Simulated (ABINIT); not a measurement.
Crystal: SnAs.

```
CELL_PARAMETERS angstrom
0.00000 2.84050 2.84050
2.84050 0.00000 2.84050
2.84050 2.84050 0.00000
ATOMIC_POSITIONS crystal
Sn 0.00000 0.00000 0.00000
As 0.50000 0.50000 0.50000
```

Base run:

```yaml
Program: ABINIT 10.8.3 (patched build)
Functional: PBE
Potentials_or_basis: JTH PAW PBE v2.0
Cutoff: 599 eV
k_mesh: 10 × 10 × 10
Occupations: fermi-dirac, width 0.05 eV
Spin: no spin polarisation
```

Its results: band gap on the k mesh none (metal or under the smearing width); pressure 4.9 GPa.

Problem. The run is repeated on the same cell with these changes: functional from PBE to PBEsol. What comes out?

Solution. Band gap on the k mesh none (metal or under the smearing width); pressure 1.4 GPa.

PBEsol binds more tightly than PBE, so the same cell stands under less pressure.

Caveats: the PAW data sets were made with another functional, which shifts forces and pressure a little (some runs).

Wall-clock times with 2 atoms in the input: PBEsol single point, 57 s; PBE single point, 58 s. They ran on one thread of Arm Neoverse V1. Launch command: `abinit run.abi > log 2>&1`. Each time covers all that its run computed. The hosts were shared, so the times are rough.
